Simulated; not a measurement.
**Stress against strain in BaS**

```yaml
crystal:
  lattice:
    - [0.00000, 3.19375, 3.19375]
    - [3.19375, 0.00000, 3.19375]
    - [3.19375, 3.19375, 0.00000]
  atoms:
    - { symbol: Ba, position: [0.00000, 0.00000, 0.00000] }
    - { symbol: S, position: [0.50000, 0.50000, 0.50000] }
```

Atom numbers follow the list: Ba1, S2.

The cell is COD entry 9008600, as deposited and not checked against the literature; nothing was relaxed.

No spin–orbit coupling, which matters for the heavy atoms here.

Level of theory: DFT, PBEsol, all-electron LAPW, scalar-relativistic.

The runs use a Γ-centred 8×8×8 k mesh, Fermi–Dirac smearing of 0.02 eV, basis error target 0.25 meV/atom, no spin polarisation.

The strain is applied along the Cartesian axes of the cell as listed (the other components stay zero). Fractional coordinates are held (clamped ions).

σ is the change of stress from the unstrained cell, whose pressure is -1.15 GPa (positive in compression); in σ tension is positive, so slopes are stress–strain coefficients at that pressure.

Only quantities that a quadratic follows smoothly over the whole series are listed; rougher ones are left out.

```
    εzz  σzz (GPa)  σxx (GPa)
-0.0300      -3.37      -0.52
-0.0200      -2.09      -0.34
-0.0100      -0.98      -0.17
 0.0000       0.00       0.00
 0.0100       0.85       0.16
 0.0300       2.22       0.46
```

Problem. Fit the series and read off the stiffness at zero strain.

Solution. Least-squares fits y = p0 + p1 x + p2 x² to the rows give σzz (GPa): p1 = 92.8, p2 = -640; σxx (GPa): p1 = 16.3, p2 = -32. So C11 = 93 GPa and C12 = 16 GPa, which gives B = (C11 + 2 C12)/3 = 42 GPa.

Problem. One run, at εzz = 0.0200, is withheld. Predict its row.

Solution. The fits give 1.60, 0.31; the run gave 1.59, 0.31.

Cost: 7 timed runs behind this (inputs of 2 atoms) took 8.1 to 17 s of wall time each (median 8.5 s), on one thread of Arm Neoverse V1 or Intel Xeon 6975P-C (Granite Rapids). Launch command: `dft run input.yaml --threads 1 --pin off --max-ram 3072MiB --backend cpu --events-out ev --progress --plain --runs-dir out`. The hosts were shared, and the program was a development build.
